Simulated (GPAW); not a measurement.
# CaSi3Ir (I4mm) in GPAW: a series of runs

The runs below take CaSi3Ir through band structure, with revPBE, BLYP.

Everything below comes from runs of GPAW 26.7.0. Logs are shortened: lines on timing, memory, paths and dates and some standing lists are left out, and cuts for length are marked. The log counts tension as positive stress, the text compression.

### 1 Starting point

It takes space group I4mm (No. 107, tetragonal). Conventional cell: a = 4.189 Å, b = 4.189 Å, c = 9.887 Å, α = 90.00°, β = 90.00°, γ = 90.00°. Ir (site symmetry 4mm) has 5 Si at 2.35 to 2.37 Å as nearest neighbours. Around Ca (site symmetry 4mm) lie 12 Si at 3.10 to 3.31 Å and 5 Ir at 3.30 to 3.49 Å. Around Si (site symmetry 2mm) lie 2 Ir at 2.37 Å and 2 Si at 2.57 Å. Si (site symmetry 4mm) is surrounded by 1 Ir at 2.35 Å and 4 Si at 2.57 Å.

The cell is a database's computed one.

### 2 Band structure, revPBE

Input file run.py:

```python
from ase.dft.bandgap import bandgap
from ase.io import read, write
from ase.units import Bohr, GPa
from gpaw import GPAW, PW
from gpaw.elf import elf_from_dft_calculation

atoms = read('CaSi3Ir.xyz')

calc = GPAW(mode=PW(600),
            xc='revPBE',
            kpts={'size': (7, 7, 7), 'gamma': True},
            occupations={'name': 'fermi-dirac', 'width': 0.05},
            nbands=34,
            convergence={'density': 1e-05, 'energy': 1e-05},
            maxiter=150,
            txt='gpaw.txt')
atoms.calc = calc
energy = atoms.get_potential_energy()
forces = atoms.get_forces()
stress = atoms.get_stress()
calc.write('gs.gpw')
write('result.traj', atoms)
print(f'Energy: {energy:.6f} eV')
print('Forces (eV/A):')
print(forces.round(4))
print('Stress (GPa):', (stress / GPa).round(3))
print('Fermi level:', round(calc.get_fermi_level(), 4), 'eV')
print(f'Gap: {bandgap(calc)[0]:.4f} eV, direct: {bandgap(calc, direct=True)[0]:.4f} eV')

# fields on the real-space grid
write('density.cube', atoms, data=calc.get_pseudo_density() * Bohr**3)
write('potential.cube', atoms, data=calc.get_electrostatic_potential())
write('elf.cube', atoms, data=elf_from_dft_calculation(calc).data)

path = atoms.cell.bandpath('GXYSGZS1NPY1Z,XP', npoints=80, eps=1e-4)
bs_calc = calc.fixed_density(kpts=path, symmetry='off', nbands=52,
                             convergence={'bands': 'CBM+6.0', 'eigenstates': 1e-6}, txt='bands.txt')
bs = bs_calc.band_structure()
bs.write('bs.json')
print(f'Gap on the path: {bandgap(bs_calc)[0]:.4f} eV')
```

Input file CaSi3Ir.xyz:

```xyz
5
Lattice="-2.0945033000 2.0945033000 4.9432824400 2.0945033000 -2.0945033000 4.9432824400 2.0945033000 2.0945033000 -4.9432824400" Properties=species:S:1:pos:R:3 pbc="T T T"
Ir     0.0000000000      0.0000000000      6.3977764648
Ca     0.0000000000      0.0000000000      9.8863142556
Si     0.0000000000      2.0945033000      2.5610413727
Si     2.0945033000      0.0000000000      2.5610413727
Si     0.0000000000      0.0000000000      4.0431298876
```

Potentials or basis: the program's PAW data sets (release 1.2.1) made for this functional, pw.

On the command line:

```console
OMP_NUM_THREADS=1 python run.py
```

gpaw.txt:

```text
__  _  _
 | _ |_)|_||  |
 |__||  | ||/\| - 26.7.0

Input parameters:
  mode=PW(ecut=600.0),
  convergence={'density': 1e-05, 'energy': 1e-05},
  kpts=MonkhorstPack(size=(7, 7, 7), gamma=True),
  maxiter=150,
  nbands=34,
  occupations=Occupations(name='fermi-dirac', width=0.05),
  xc=XC(name='revPBE')

Diagonalizing LCAO Hamiltonian
Converting LCAO to pw mode

       Ca

       Ir

       Si
         Si
            Si

Atoms  # Å, Bohr magnetons
|   | symbol |        x |        y |        z |    initial magnetic moments |
|---|--------|----------|----------|----------|-----------------------------|
| 0 |     Ir | 0.000000 | 0.000000 | 6.397776 | ( 0.0000,  0.0000,  0.0000) |
| 1 |     Ca | 0.000000 | 0.000000 | 9.886314 | ( 0.0000,  0.0000,  0.0000) |
| 2 |     Si | 0.000000 | 2.094503 | 2.561041 | ( 0.0000,  0.0000,  0.0000) |
| 3 |     Si | 2.094503 | 0.000000 | 2.561041 | ( 0.0000,  0.0000,  0.0000) |
| 4 |     Si | 0.000000 | 0.000000 | 4.043130 | ( 0.0000,  0.0000,  0.0000) |

Unit cell  # Å
| periodic |         x |         y |         z |  lengths |     angles |
|----------|-----------|-----------|-----------|----------|------------|
|      yes | -2.094503 |  2.094503 |  4.943282 | 5.762806 | 137.375305 |
|      yes |  2.094503 | -2.094503 |  4.943282 | 5.762806 | 137.375305 |
|      yes |  2.094503 |  2.094503 | -4.943282 | 5.762806 |  61.861108 |

Number of symmetries: 8
Symmetry operations  # r_c * U_cc + t_c -> r_c
|   | kind |            matrix            |
|---|------|------------------------------|
| 0 |  σ   |  1, 1, 1,  0, 0,-1,  0,-1, 0 |
| 1 |  C4  |  1, 1, 1,  0, 0,-1, -1, 0, 0 |
| 2 |  E   |  1, 0, 0,  0, 1, 0,  0, 0, 1 |
| 3 |  σ   |  1, 0, 0,  0, 1, 0, -1,-1,-1 |
| 4 |  σ   |  0, 1, 0,  1, 0, 0,  0, 0, 1 |
| 5 |  C2  |  0, 1, 0,  1, 0, 0, -1,-1,-1 |
| 6 |  C4  |  0, 0,-1,  1, 1, 1,  0,-1, 0 |
| 7 |  σ   |  0, 0,-1,  1, 1, 1, -1, 0, 0 |

BZ-sampling:
  Number of BZ points: 343
  Number of IBZ points: 40

  Monkhorst-Pack size: [7, 7, 7]
  Monkhorst-Pack shift: [0, 0, 0]

K-points  # in reciprocal-cell coordinates
|     |                                coordinates |     weight |
|-----|--------------------------------------------|------------|
|   0 | (  0.00000000,   0.00000000,   0.00000000) | 0.00291545 |
|   1 | (  0.14285714,  -0.14285714,   0.00000000) | 0.01166181 |
|   2 | (  0.14285714,  -0.14285714,   0.14285714) | 0.01166181 |
|   3 | (  0.14285714,   0.00000000,   0.00000000) | 0.02332362 |
|   4 | (  0.14285714,   0.14285714,  -0.14285714) | 0.00583090 |
|   5 | (  0.28571429,  -0.28571429,   0.00000000) | 0.01166181 |
|   6 | (  0.28571429,  -0.28571429,   0.14285714) | 0.02332362 |
|   7 | (  0.28571429,  -0.28571429,   0.28571429) | 0.01166181 |
|   8 | (  0.28571429,  -0.14285714,   0.00000000) | 0.04664723 |
|   9 | (  0.28571429,  -0.14285714,   0.14285714) | 0.02332362 |
| ... |                                            |            |
|  39 | (  0.42857143,   0.42857143,   0.42857143) | 0.02332362 |

Plane wave coefficients: 2967
Cutoff: 600.0 eV

Spin-components: 1 (collinear spins)
Bands:           34
Projectors:      26
Spin-degeneracy: 2
Datatype:        complex128

Parallelization:
  kpt:    1
  domain: 1
  band:   1

Density:
  Valence electrons: 37.0
  Components: 1
  Grid points: [35 35 35]
  Charge: 0.0  # |e|

Potential:
  Grid points: [35 35 35]

species:
  Ir:
    name:    Iridium
    Z:       77.0
    valence: 15
    core:    62
    charge:  0.0  # [|e|]
    compensation charges:
      type: gauss
      rc: 0.40  # [Å]
      lmax: 2
    cutoffs:
      filter: 2.40  # [Å]
      core: 2.36  # [Å]
    projectors
    | kind |    occ | energy [eV] | rcut [Å] |
    |------|--------|-------------|----------|
    |   6s |  2.000 |      -6.230 |    1.296 |
    |   5p |  6.000 |     -54.681 |    1.328 |
    |   6p |  0.000 |      -1.184 |    1.328 |
    |   5d |  7.000 |      -7.116 |    1.286 |
    |    s |        |      20.982 |    1.296 |
    |    d |        |      20.096 |    1.286 |

    Using partial waves for Ir as LCAO basis

  Ca:
    name:    Calcium
    Z:       20.0
    valence: 10
    core:    10
    charge:  0.0  # [|e|]
    compensation charges:
      type: gauss
      rc: 0.37  # [Å]
      lmax: 2
    cutoffs:
      filter: 2.10  # [Å]
      core: 1.17  # [Å]
    projectors
    | kind |    occ | energy [eV] | rcut [Å] |
    |------|--------|-------------|----------|
    |   3s |  2.000 |     -47.158 |    1.175 |
    |   4s |  2.000 |      -3.737 |    1.175 |
    |   3p |  6.000 |     -28.037 |    1.154 |
    |    p |        |      -0.826 |    1.154 |
    |    d |        |       0.000 |    0.937 |

    Using partial waves for Ca as LCAO basis

  Si:
    name:    Silicon
    Z:       14.0
    valence: 4
    core:    10
    charge:  0.0  # [|e|]
    compensation charges:
      type: gauss
      rc: 0.33  # [Å]
      lmax: 2
    cutoffs:
      filter: 1.86  # [Å]
      core: 2.06  # [Å]
    projectors
    | kind |    occ | energy [eV] | rcut [Å] |
    |------|--------|-------------|----------|
    |   3s |  2.000 |     -10.782 |    1.058 |
    |   3p |  2.000 |      -4.060 |    1.058 |
    |    s |        |      16.430 |    1.058 |
    |    p |        |      23.151 |    1.058 |
    |    d |        |       0.000 |    1.058 |

    Using partial waves for Si as LCAO basis

Reference energy: -526675.533303  # eV

eigensolver:
  PPCG
  Converge bands: occupied
  niter=2

density mixing:
  MSR1-Mixer
  Pratt-step length: 0.05
  Maximum mixing coefficient: 0.75
  Old densities: 10
  SVD Regularization: 0.005
  Good broyden scale: 1.0
  Trust region scale: 1.0
  Backstep threshold: 4.0
  History deletion threshold: 6.0
  Fourier metric: weight=20.0, sigma=0.015

occupation numbers:
  Fermi-Dirac:
    width: 0.0500  # eV

poisson solver:
  ecut: 4800.0  # eV

xc functional:
  name: revPBE with 2 nearest neighbor stencil

convergence criteria:
[... 6 lines left out ...]
|iter     | |      energy | eigst |  dens |
|---------|-|-------------|-------|-------|
|iter:   1| |  -28.823292 | +0.52 |       |
|iter:   2| |  -29.080958 | -1.08 | -1.25 |
|iter:   3| |  -29.138770 | -2.43 | -1.29 |
|iter:   4| |  -29.133572 | -2.57 | -1.49 |
|iter:   5| |  -29.094163 | -3.29 | -1.81 |
|iter:   6| |  -29.076918 | -3.29 | -2.07 |
|iter:   7| |  -29.072869 | -4.03 | -2.42 |
|iter:   8| |  -29.072815 | -5.30 | -2.85 |
|iter:   9| |  -29.072802c| -5.72 | -3.28 |
|iter:  10| |  -29.072802c| -7.49c| -4.07 |
|iter:  11| |  -29.072801c| -7.48c| -4.55 |
|iter:  12| |  -29.072801c| -8.01c| -5.07c|

Converged in 12 steps
Energy contributions relative to reference atoms: (reference = -526675.533303)

Energy contributions:
  Kinetic:          29.521299
  Coulomb:         -22.164255
  Zero:             -0.819539
  External:          0.000000
  Xc:              -35.601959
  Entropy:          -0.016696
  Spinorbit:         0.000000
  ----------------------------
  Free energy:     -29.081149
  Extrapolated:    -29.072801

dipole moment: (-19.063200, -19.063200, 79.012697)  # |e|*Ang

Fermi level: 8.454
Eigenvalues  # (at kpt = [0.000, 0.000, 0.000])
| band index |      eig [eV] | occ [0-2] |
|------------|---------------|-----------|
|          0 |       -40.582 |     2.000 |
|        ... |               |           |
|         10 |         3.375 |     2.000 |
|         11 |         3.375 |     2.000 |
|         12 |         4.292 |     2.000 |
|         13 |         5.685 |     2.000 |
|         14 |         5.909 |     2.000 |
|         15 |         6.096 |     2.000 |
[... 8 lines left out ...]
|         24 |        12.929 |     0.000 |
|         25 |        13.419 |     0.000 |
|        ... |               |           |
|         33 |        18.002 |     0.000 |

No gap
No difference between direct/indirect transitions

Forces  # eV/Ang
|        x |        y |        z |
|----------|----------|----------|
|  0.00000 |  0.00000 | -0.17483 |  # Ir   0
|  0.00000 |  0.00000 | -0.00123 |  # Ca   1
|  0.00000 |  0.00000 |  0.10279 |  # Si   2
| -0.00000 |  0.00000 |  0.10279 |  # Si   3
| -0.00000 | -0.00000 | -0.02964 |  # Si   4

Stress tensor  # eV/Ang^3
|         x |         y |         z |
|-----------|-----------|-----------|
| -0.024852 | -0.000000 | -0.000000 |
| -0.000000 | -0.024852 | -0.000000 |
| -0.000000 | -0.000000 | -0.025497 |

# Writing to gs.gpw (mode='')
```

Wall time 7.5 min (1 thread of Arm Neoverse V1, shared host); peak memory 0.59 GiB.

Results:

| Quantity | Value |
| --- | --- |
| Free energy | -29.0811 eV |
| Pressure | 4.0 GPa |
| Largest force | 0.175 eV/Å |
| Band gap along the path | none (metal or under the smearing width) |

Forces on the atoms (eV/Å):
```
Ir   0.000  0.000 -0.175
Ca   0.000  0.000 -0.001
Si   0.000  0.000  0.103
Si   0.000  0.000  0.103
Si   0.000  0.000 -0.030
```

Stress tensor (GPa, compression positive):
```
3.98 0.00 0.00
0.00 3.98 0.00
0.00 0.00 4.09
```

Levels at the corners of the path, in eV from the Fermi level:
| point | band 15 | band 16 | band 17 | band 18 | band 19 | band 20 | band 21 | band 22 | band 23 | band 24 |
| --- | --- | --- | --- | --- | --- | --- | --- | --- | --- | --- |
| Γ | -2.55 | -2.36 | -1.16 | -1.16 | 0.59 | 0.59 | 0.88 | 3.09 | 4.02 | 4.47 |
| X | -3.21 | -2.92 | -2.03 | -1.89 | -1.60 | 2.51 | 4.01 | 4.02 | 4.35 | 4.83 |
| Y | -3.40 | -2.61 | -1.91 | -1.51 | -1.18 | 2.40 | 3.85 | 4.10 | 4.19 | 4.31 |
| S | -3.27 | -1.84 | -1.73 | -1.03 | 0.52 | 1.27 | 2.70 | 3.40 | 3.64 | 4.02 |
| Γ | -2.55 | -2.36 | -1.16 | -1.16 | 0.59 | 0.59 | 0.88 | 3.09 | 4.02 | 4.47 |
| Z | -2.45 | -2.45 | -1.52 | -0.31 | 2.02 | 2.02 | 2.61 | 2.79 | 3.63 | 4.03 |
| S1 | -3.27 | -1.84 | -1.73 | -1.03 | 0.52 | 1.27 | 2.70 | 3.40 | 3.64 | 4.02 |
| N | -2.99 | -2.77 | -1.54 | -0.76 | 0.03 | 0.79 | 2.62 | 3.02 | 3.10 | 4.34 |
| P | -3.21 | -2.83 | -1.93 | -1.93 | -1.78 | 2.16 | 4.04 | 4.04 | 4.23 | 4.81 |
| Y1 | -3.40 | -2.61 | -1.91 | -1.51 | -1.18 | 2.40 | 3.85 | 4.10 | 4.19 | 4.31 |
| Z | -2.45 | -2.45 | -1.52 | -0.31 | 2.02 | 2.02 | 2.61 | 2.79 | 3.63 | 4.03 |
| X | -3.21 | -2.92 | -2.03 | -1.89 | -1.60 | 2.51 | 4.01 | 4.02 | 4.35 | 4.83 |
| P | -3.21 | -2.83 | -1.93 | -1.93 | -1.78 | 2.16 | 4.04 | 4.04 | 4.23 | 4.81 |

Caveat: spin-orbit coupling is left out, which moves the levels of the heavy elements.

### 3 Band structure, BLYP

run.py, as its differences from that of step 2:

```diff
@@ -2,5 +2,6 @@
 from ase.io import read, write
-from ase.units import Bohr, GPa
-from gpaw import GPAW, PW
-from gpaw.elf import elf_from_dft_calculation
+from ase.units import GPa
+from gpaw import GPAW, PW, setup_paths
+
+setup_paths.insert(0, '.')
 
@@ -9,3 +10,3 @@
 calc = GPAW(mode=PW(600),
-            xc='revPBE',
+            xc='BLYP',
             kpts={'size': (7, 7, 7), 'gamma': True},
@@ -14,2 +15,3 @@
             convergence={'density': 1e-05, 'energy': 1e-05},
+            eigensolver='davidson',
             maxiter=150,
@@ -29,7 +31,2 @@
 
-# fields on the real-space grid
-write('density.cube', atoms, data=calc.get_pseudo_density() * Bohr**3)
-write('potential.cube', atoms, data=calc.get_electrostatic_potential())
-write('elf.cube', atoms, data=elf_from_dft_calculation(calc).data)
-
 path = atoms.cell.bandpath('GXYSGZS1NPY1Z,XP', npoints=80, eps=1e-4)
```

CaSi3Ir.xyz is that of step 2.

Potentials or basis: PAW data sets generated in the run's folder for this functional, pw.

On the command line:

```console
gpaw-setup -f BLYP Ca Ir Si
OMP_NUM_THREADS=1 python run.py
```

Run time: 7.4 min. Hardware: 1 thread of Arm Neoverse V1, shared host; peak memory 0.58 GiB.

The run converged. Its results:

| Property | Result |
| --- | --- |
| Free energy | -25.6620 eV |
| Pressure | 7.3 GPa |
| Largest force | 0.214 eV/Å |
| Band gap along the path | none (metal or under the smearing width) |

Forces on the atoms (eV/Å):
```
Ir   0.000  0.000 -0.214
Ca   0.000  0.000 -0.026
Si   0.000  0.000  0.124
Si   0.000  0.000  0.124
Si   0.000  0.000 -0.008
```

Stress tensor (GPa, compression positive):
```
7.56 0.00 0.00
0.00 7.56 0.00
0.00 0.00 6.66
```

Levels at the corners of the path, in eV from the Fermi level:
```
point  band 15  band 16  band 17  band 18  band 19  band 20  band 21  band 22  band 23  band 24
    Γ    -2.54    -2.40    -1.16    -1.16     0.61     0.61     1.01     2.99     3.80     4.32
    X    -3.14    -2.93    -2.05    -1.87    -1.57     2.56     3.99     4.07     4.15     4.53
    Y    -3.41    -2.60    -1.94    -1.50    -1.15     2.44     3.85     3.94     4.04     4.28
    S    -3.29    -1.84    -1.71    -1.01     0.48     1.31     2.65     3.25     3.51     3.94
    Γ    -2.54    -2.40    -1.16    -1.16     0.61     0.61     1.01     2.99     3.80     4.32
    Z    -2.44    -2.44    -1.60    -0.24     1.96     1.96     2.58     2.68     3.46     3.96
   S1    -3.29    -1.84    -1.71    -1.01     0.48     1.31     2.65     3.25     3.51     3.94
    N    -3.00    -2.76    -1.54    -0.76     0.04     0.82     2.56     2.93     3.04     4.16
    P    -3.25    -2.84    -1.93    -1.93    -1.74     2.19     3.96     3.96     4.11     4.52
   Y1    -3.41    -2.60    -1.94    -1.50    -1.15     2.44     3.85     3.94     4.04     4.28
    Z    -2.44    -2.44    -1.60    -0.24     1.96     1.96     2.58     2.68     3.46     3.96
    X    -3.14    -2.93    -2.05    -1.87    -1.57     2.56     3.99     4.07     4.15     4.53
    P    -3.25    -2.84    -1.93    -1.93    -1.74     2.19     3.96     3.96     4.11     4.52
```

Caveat: spin-orbit coupling is left out, which moves the levels of the heavy elements.
